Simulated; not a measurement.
LuSe, vacancy hop by nudged elastic band

Input:

```yaml
crystal:
  lattice:
    - [0.0, 5.634848, 5.634848]
    - [5.634848, 0.0, 5.634848]
    - [5.634848, 5.634848, 0.0]
  atoms:
    - { symbol: Se, position: [0.24716013, 0.25033409, 0.2548412] }
    - { symbol: Lu, position: [0.002228, 0.00380396, -0.00401382] }
    - { symbol: Se, position: [0.25401791, 0.25116573, 0.74588751] }
    - { symbol: Lu, position: [0.00627385, -0.00019868, 0.4968436] }
    - { symbol: Se, position: [0.25131485, 0.74968778, 0.25221676] }
    - { symbol: Lu, position: [0.00324241, 0.49643359, 0.00421007] }
    - { symbol: Se, position: [0.24972436, 0.75418588, 0.74870839] }
    - { symbol: Se, position: [0.75147748, 0.25302675, 0.24894427] }
    - { symbol: Lu, position: [0.49759899, 0.00326501, -0.00090567] }
    - { symbol: Se, position: [0.75364275, 0.24355322, 0.75304044] }
    - { symbol: Lu, position: [0.49896975, 0.00171308, 0.50210924] }
    - { symbol: Se, position: [0.75484327, 0.74854924, 0.24836987] }
    - { symbol: Lu, position: [0.500806, 0.49965565, 0.00073519] }
    - { symbol: Se, position: [0.7514589, 0.74987623, 0.75239568] }
    - { symbol: Lu, position: [0.49615201, 0.50325567, 0.4990997] }
kpoints:
  mp_grid: { grid: [2, 2, 2] }
magnetization:
  spin_polarized: false
scf:
  occupations: { method: cold, width: 0.15 }
hamiltonian:
  pseudopotentials: { kind: paw }
  xc: pbe
basis:
  ecutwfc: 420
neb:
  images: 5
  relax_end_points: true
  climbing: true
  f_tol: 0.1
  max_iterations: 40
  order_check: false
  final_atoms:
    - { symbol: Se, position: [0.24716013, 0.25033409, 0.2548412] }
    - { symbol: Lu, position: [0.002228, 0.00380396, -0.00401382] }
    - { symbol: Se, position: [0.25401791, 0.25116573, 0.74588751] }
    - { symbol: Lu, position: [0.00366742, 0.49409897, 0.49944461] }
    - { symbol: Se, position: [0.25131485, 0.74968778, 0.25221676] }
    - { symbol: Lu, position: [0.00324241, 0.49643359, 0.00421007] }
    - { symbol: Se, position: [0.24972436, 0.75418588, 0.74870839] }
    - { symbol: Se, position: [0.75147748, 0.25302675, 0.24894427] }
    - { symbol: Lu, position: [0.49759899, 0.00326501, -0.00090567] }
    - { symbol: Se, position: [0.75364275, 0.24355322, 0.75304044] }
    - { symbol: Lu, position: [0.49896975, 0.00171308, 0.50210924] }
    - { symbol: Se, position: [0.75484327, 0.74854924, 0.24836987] }
    - { symbol: Lu, position: [0.500806, 0.49965565, 0.00073519] }
    - { symbol: Se, position: [0.7514589, 0.74987623, 0.75239568] }
    - { symbol: Lu, position: [0.49615201, 0.50325567, 0.4990997] }
```

The command:

```bash
dft run input.yaml --threads 4 --pin off --max-ram 8192MiB --backend cpu --events-out ev --progress --plain --runs-dir out
```

Origin of the cell: a database entry, scaled a little.

The cell is 2×2×2 cells of LuSe with one Lu taken out; atom 4 (Lu) hops into the empty site, 3.94 Å away before the end points are relaxed. All atoms were shaken by about 0.02 Å first.

Output (shortened):

```
Warning: neb: disabling space-group detection — the band's intermediate images generally break the endpoint symmetry, so no spatial operation reduces the k-mesh or symmetrises the density, ex […]
Pseudopotentials: kind: paw
Pseudopotential: Se, paw, valence charge 16, recommended cutoff 420 eV (normal), Se.paw
Pseudopotential: Lu, paw, valence charge 25, recommended cutoff 420 eV (normal), Lu.paw
Functional definition: PBE
  exchange = pbe_x(kappa = kappa, mu = beta*pi^2/3)
  correlation = pbe_c(beta = beta)
parallel-image band execution: 4 concurrent image workers
NEB image 0
Crystal: 15 atoms, lattice volume = 357.830 Å³
Basis set: ecut = 420 eV, 6879 PW (Γ), exchange–correlation on 108×108×108 points (8 copies of the dense FFT grid, shifted against one another)
Bands: 182, of which v1, the nominal top of the filled ones, is band 152 counted from 1 (151 counted from 0)
[… 6 lines left out …]
Initial density: superposition of atomic densities (neutral atoms: chi_scale 0, normalization atom), corrected by the library's trained network
Functional: x = pbe(κ = 0.804, μ = 0.219515), c = pbe(β = 0.066725)
SCF iter   1: F=—  HF=-146904.186897 eV  Δρ=2.97e-3  dr2=1.49e-1
SCF iter   2: F=—  HF=-146904.146870 eV  S|Δr|=    0.00e0  Δρ=1.78e-3  dr2=4.21e-2  defer=19
SCF iter   3: F=—  HF=-146904.154095 eV  S|Δr|=    0.00e0  Δρ=2.14e-3  dr2=1.43e-2  defer=19
[… 5 lines left out …]
SCF iter   9: F=—  HF=-146904.139644 eV  S|Δr|=    0.00e0  Δρ=9.57e-6  dr2=6.06e-7  defer=18
SCF iter  10: F=—  HF=-146904.139644 eV  S|Δr|=    0.00e0  Δρ=3.99e-6  dr2=1.44e-7  defer=18
SCF iter  11: F=-146904.139644 eV  HF=-146904.139644 eV  S|Δr|=    0.00e0  Δρ=1.55e-6  dr2=1.75e-8
NEB iter   1: max|band force component| = 1.355e1 eV/Å  barrier→ = 11.2262 eV  barrier← = 11.2262 eV  Δτ_max = 0.2000 Å  (78 SCF iters)
NEB iter   2: max|band force component| = 6.255e0 eV/Å  barrier→ = 5.6410 eV  barrier← = 5.6410 eV  Δτ_max = 0.1976 Å  (64 SCF iters)
NEB iter   3: max|band force component| = 2.516e0 eV/Å  barrier→ = 3.2629 eV  barrier← = 3.2629 eV  Δτ_max = 0.1291 Å  (60 SCF iters)
NEB iter   4: max|band force component| = 5.924e-1 eV/Å  barrier→ = 2.6739 eV  barrier← = 2.6739 eV  Δτ_max = 0.1097 Å  (51 SCF iters)
NEB iter   5: max|band force component| = 1.992e-1 eV/Å  barrier→ = 2.6074 eV  barrier← = 2.6074 eV  CI = image 3  Δτ_max = 0.0605 Å  (50 SCF iters)
NEB iter   6: max|band force component| = 2.584e-1 eV/Å  barrier→ = 2.5813 eV  barrier← = 2.5813 eV  CI = image 3  Δτ_max = 0.0304 Å  (47 SCF iters)
NEB iter   7: max|band force component| = 2.314e-1 eV/Å  barrier→ = 2.5724 eV  barrier← = 2.5724 eV  CI = image 3  Δτ_max = 0.0606 Å  (45 SCF iters)
NEB iter   8: max|band force component| = 1.214e-1 eV/Å  barrier→ = 2.5586 eV  barrier← = 2.5586 eV  CI = image 3  Δτ_max = 0.0108 Å  (41 SCF iters)
NEB iter   9: max|band force component| = 4.223e-2 eV/Å  barrier→ = 2.5566 eV  barrier← = 2.5566 eV  CI = image 3  Δτ_max = 0.0000 Å  (39 SCF iters)
--- NEB band (7 images, 9 band iterations, 475 SCF iterations, 132 more in tests of the images' electronic states and relaxations of end points) ---
  forward barrier  = 2.556573 eV
  backward barrier = 2.556573 eV
  lagrangian_above_aufbau_ev (what the smearing adds, to first order; not taken off the barriers): saddle image -0.004631 eV, end points +0.016098 and +0.016079 eV
  climbing image's point = of an order that was not read
  energies are F+E_penalty+E_count in eV, relative to image 0
  image     s (Å)  Δ vs image 0  max|band force component| (eV/Å)
      0    0.0000      0.000000                                 —
      1    0.7983      0.558431                          3.673e-3
      2    1.5968      1.895956                          9.161e-3
  *   3    2.3950      2.556573                          4.223e-2
      4    3.1931      1.896244                          9.173e-3
      5    3.9915      0.558913                          3.746e-3
      6    4.7896      0.000000                                 —
```

The converged band:

```json
{"image": "0", "path over all atoms (Å)": "0.00", "ΔF (eV)": "0.000", "Lu x": "2.82", "y": "2.93", "z (Å)": "0.01"}
{"image": "1", "path over all atoms (Å)": "0.80", "ΔF (eV)": "0.558", "Lu x": "3.21", "y": "2.99", "z (Å)": "0.40"}
{"image": "2", "path over all atoms (Å)": "1.60", "ΔF (eV)": "1.896", "Lu x": "3.71", "y": "3.12", "z (Å)": "0.89"}
{"image": "3", "path over all atoms (Å)": "2.40", "ΔF (eV)": "2.557", "Lu x": "4.23", "y": "3.37", "z (Å)": "1.42"}
{"image": "4", "path over all atoms (Å)": "3.19", "ΔF (eV)": "1.896", "Lu x": "4.75", "y": "3.12", "z (Å)": "1.94"}
{"image": "5", "path over all atoms (Å)": "3.99", "ΔF (eV)": "0.559", "Lu x": "5.25", "y": "2.99", "z (Å)": "2.44"}
{"image": "6", "path over all atoms (Å)": "4.79", "ΔF (eV)": "0.000", "Lu x": "5.64", "y": "2.93", "z (Å)": "2.82"}
```

Relaxed start, forces in eV/Å:

```xyz
15
Lattice="0.000 5.635 5.635 5.635 0.000 5.635 5.635 5.635 0.000" Properties=species:S:1:pos:R:3:forces:R:3 pbc="T T T" image=0
Se    2.860    2.826    2.828    0.000   -0.001   -0.002
Lu   -0.102    0.008    0.010    0.000    0.000    0.000
Se    5.639    5.604    2.828    0.001    0.000    0.000
Lu    2.821    2.932    0.010    0.000   -0.001    0.000
Se    5.639    2.825    5.606    0.001    0.000    0.001
Lu    2.821    0.008    2.934    0.000    0.000   -0.001
Se    8.457    5.643    5.645    0.000    0.000    0.000
Se    2.822    5.643    5.645    0.000    0.001    0.000
Lu    0.004    2.826    2.828    0.000    0.000    0.000
Se    5.639    8.460    5.684    0.000    0.000    0.000
Lu    2.821    5.643    2.721    0.000    0.000    0.001
Se    5.639    5.682    8.463    0.000    0.000   -0.001
Lu    2.821    2.719    5.645    0.000    0.001    0.001
Se    8.417    8.460    8.462    0.001    0.000    0.000
Lu    5.746    5.643    5.645   -0.002    0.000    0.000
```

Highest image (3), forces in eV/Å:

```xyz
15
Lattice="0.000 5.635 5.635 5.635 0.000 5.635 5.635 5.635 0.000" Properties=species:S:1:pos:R:3:forces:R:3 pbc="T T T" image=3
Se    2.498    2.696    3.149    0.025    0.019   -0.025
Lu    0.159    0.081   -0.147    0.009    0.002   -0.009
Se    5.526    5.511    2.714    0.003    0.010    0.005
Lu    4.230    3.367    1.417   -0.002   -0.042    0.002
Se    5.775    2.815    5.507   -0.001    0.000    0.001
Lu    2.808   -0.100    2.839    0.005    0.001   -0.005
Se    8.568    5.511    5.756   -0.004    0.010   -0.004
Se    2.892    5.706    5.716    0.001   -0.004   -0.004
Lu   -0.204    2.798    2.618    0.004    0.001    0.004
Se    5.962    8.330    5.320   -0.029    0.015    0.029
Lu    2.664    5.717    2.983   -0.005   -0.004    0.005
Se    5.566    5.706    8.389    0.003   -0.004    0.000
Lu    3.029    2.798    5.851   -0.004    0.001   -0.003
Se    8.319    8.450    8.597    0.000   -0.004    0.000
Lu    5.650    5.535    5.632   -0.004    0.001    0.004
```

Relaxed end, forces in eV/Å:

```xyz
15
Lattice="0.000 5.635 5.635 5.635 0.000 5.635 5.635 5.635 0.000" Properties=species:S:1:pos:R:3:forces:R:3 pbc="T T T" image=6
Se    2.820    2.826    2.786    0.000    0.000    0.000
Lu    0.003    0.008    0.114   -0.001    0.000    0.001
Se    5.638    5.643    2.825    0.000    0.000    0.000
Lu    5.637    2.932    2.825    0.001    0.001    0.000
Se    5.677    2.825    5.642    0.000    0.000    0.000
Lu    2.714    0.008    2.824   -0.001   -0.001    0.001
Se    8.455    5.604    5.642    0.000    0.000    0.000
Se    2.821    5.682    5.642    0.000    0.000    0.000
Lu    0.002    2.719    2.825    0.001   -0.001    0.000
Se    5.599    8.460    5.642    0.000    0.000    0.000
Lu    2.927    5.643    2.824    0.001    0.000    0.000
Se    5.638    5.643    8.459    0.000    0.000    0.000
Lu    2.820    2.826    5.642    0.000    0.000   -0.001
Se    8.455    8.460    8.498    0.000    0.000    0.000
Lu    5.638    5.642    5.536   -0.001    0.002   -0.001
```

Barrier of this path: 2.56 eV forwards, 2.56 eV backwards, after 9 band iterations.

Caveats: no moments, though an odd count or open d shells may carry them; no spin-orbit coupling, though heavy elements are present; the k mesh is coarse if the cell is a metal; a small cell with a neutral vacancy and no spin, whose shape can make like sites unlike; the cell is held at a rescaled volume, and strain moves barriers; the hop was drawn among near neighbours and need not be the easiest path; few images and a loose tolerance, and neither the top nor the ends were tested for their order.

The run took 18 min on 4 threads of Arm Neoverse V1, with other jobs on the host, peak memory 3.1 GiB, from the program's own first density.
